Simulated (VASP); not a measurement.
**NaTiO2: single point with PBE**

Crystal: NaTiO2.

```
Ti Na O
1.0
     1.50659    0.86983    5.39905
    -1.50659    0.86983    5.39905
     0.00000   -1.73966    5.39905
Ti Na O
1 1 2
Direct
  0.50000 0.50000 0.50000
  0.00000 0.00000 0.00000
  0.23620 0.23620 0.23620
  0.76380 0.76380 0.76380
```

The cell comes from a database or a generator and needn't be the stable form of this composition.

```json
{"Program": "VASP 6.6.1", "Task": "single point", "Functional": "PBE", "Potentials or basis": "VASP PAW PBE potentials, release 54 (Ti_sv, Na_pv, O)", "Cutoff": "520 eV", "k mesh": "10 × 10 × 10", "Occupations": "gaussian, width 0.05 eV", "Spin": "no spin polarisation", "Further INCAR settings": "ALGO = Fast; EDIFF = 1.00e-07; NBANDS = 24"}
```

- Pressure: 2.3 GPa
- Largest force: 0.244 eV/Å
- Band gap on the k mesh: none (metal or under the smearing width)

Forces on the atoms (eV/Å):
```
Ti   0.000  0.000  0.000
Na   0.000  0.000  0.000
O    0.000  0.000  0.244
O    0.000  0.000 -0.244
```

Stress tensor (GPa, compression positive):
```
0.19 0.00 0.00
0.00 0.19 0.00
0.00 0.00 6.51
```

Levels at points of the mesh, in eV from the Fermi level:
```
           k point  band 12  band 13  band 14  band 15  band 16  band 17  band 18  band 19  band 20  band 21
(0.00, 0.00, 0.00)    -5.92    -4.23    -3.78    -3.78     0.13     0.13     0.76     2.02     2.96     2.96
(0.50, 0.00, 0.00)    -5.87    -5.70    -4.97    -4.57    -0.49     1.38     1.44     3.06     3.28     7.08
(0.50, 0.50, 0.00)    -5.69    -5.57    -4.73    -4.58    -0.75     1.38     1.46     3.25     3.30     5.41
(0.50, 0.50, 0.50)    -5.88    -5.47    -3.85    -3.85     0.15     0.15     0.81     3.01     3.01     3.83
```

It took 20 min on 1 thread of Intel(R) Xeon(R) Platinum 8259CL CPU @ 2.50GHz (Skylake/Cascade Lake) (shared host), peak memory 0.34 GiB.

Caveat: an odd number of electrons without spin polarisation forces a metal; a magnetic or distorted state may lie lower; semilocal functionals often make such compounds metallic where correlation or magnetic order opens a gap, which also shifts bond lengths.
